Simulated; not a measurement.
Rigid (111) slab of Mo, space group Im-3m (No. 229):

```
Mo
1.0
     4.42551    0.00000    0.00000
    -2.21275    3.83260    0.00000
     0.00000    0.00000   24.22682
Mo
9
Direct
  0.66667 0.33333 0.35085
  0.33333 0.66667 0.38814
  0.00000 0.00000 0.42543
  0.66667 0.33333 0.46271
  0.33333 0.66667 0.50058
  0.00000 0.00000 0.53749
  0.66667 0.33333 0.58021
  0.33333 0.66667 0.60895
  0.00000 0.00000 0.63871
```

Level of theory: DFT PBEsol, scalar-relativistic, plane waves, PAW. Plane waves to 420 eV, a k mesh through Γ of 9×9×1 on the computed 10-atom cell and Gaussian smearing (0.10 eV); no spin polarisation. The cell repeats along c with a dipole correction in the vacuum.

An adatom of Cu is held over the places (i/4, j/4) of the 1×1 surface cell, counted from the highest atom (Mo), and only its height relaxes; one adatom per 17.0 Å². This grid misses the threefold hollows of the hexagonal cell, which often bind best.

Heights over the highest slab atom in Å:

```csv
i,j=0,j=1,j=2,j=3
0,2.38,2.07,1.41,2.07
1,2.07,2.07,1.67,1.67
2,1.41,1.24,1.41,1.67
3,2.07,1.24,1.24,2.07
```

Problem. Among these places, where is the adatom most and least stable, and how far apart in energy?

Solution. Lowest at (i, j) = (2, 1), (3, 1), (3, 2); highest at (0, 0), 1.45 eV above. All energies in eV:

```csv
i,j=0,j=1,j=2,j=3
0,1.45,1.05,0.03,1.05
1,1.05,1.05,0.28,0.28
2,0.03,0.00,0.03,0.28
3,1.05,0.00,0.00,1.05
```

Wall time of the runs, where recorded: PBEsol cell relaxation, 3 s; PBEsol relaxation (6 runs, 9 to 10 atoms), 58 s to 7.4 min each. They ran on 2 threads of Intel Xeon 6975P-C (Granite Rapids) or Intel Xeon Platinum 8375C (Ice Lake). This isn't a like-for-like benchmark. The hosts were shared with other jobs. The program was a development build.
